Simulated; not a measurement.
The system is SiO2.

```
Si O
1.0
     5.06907    0.00000    0.00000
    -2.53454    4.38995    0.00000
     0.00000    0.00000    8.55849
Si O
4 8
Direct
  0.33333 0.66667 0.43713
  0.33333 0.66667 0.06287
  0.66667 0.33333 0.56287
  0.66667 0.33333 0.93713
  0.42126 0.00000 0.00000
  0.33333 0.66667 0.25000
  0.66667 0.33333 0.75000
  0.00000 0.57874 0.50000
  0.57874 0.57874 0.00000
  0.57874 0.00000 0.50000
  0.42126 0.42126 0.50000
  0.00000 0.42126 0.00000
```

The cell comes from a database or a generator and needn't be the stable form of this composition.

Program: an electronic-structure code. Alike in all runs: task projected density of states; potentials or basis built-in PAW; no spin polarisation; cell as given; k mesh 6 × 6 × 3; smearing fermi-dirac 0.05 eV.

Question: Order these runs on this cell by their band gap on the k mesh, lowest first.
A. level PBEsol; cutoff (eV) 420
B. level r2SCAN; cutoff (eV) 500
C. level LDA; cutoff (eV) 420

Answer: C (5.41 eV), A (5.63 eV), B (6.20 eV).

Caveats: odd divisions of the mesh miss points on the zone boundary, where band edges often lie, so the gap on the mesh can be too wide; the density of states is complete only up to the lowest level of the last band computed.

A k mesh can miss the band edges.

Cost: 3 timed runs behind this (inputs of 12 atoms) needed 20 to 34 s of wall time each, on 4 threads of Arm Neoverse V1. Launch command: `dft run input.yaml --threads 4 --pin off --max-ram 11264MiB --backend cpu --events-out ev --progress --plain --runs-dir out`. The hosts were shared, so the times are rough. The program was a development build.
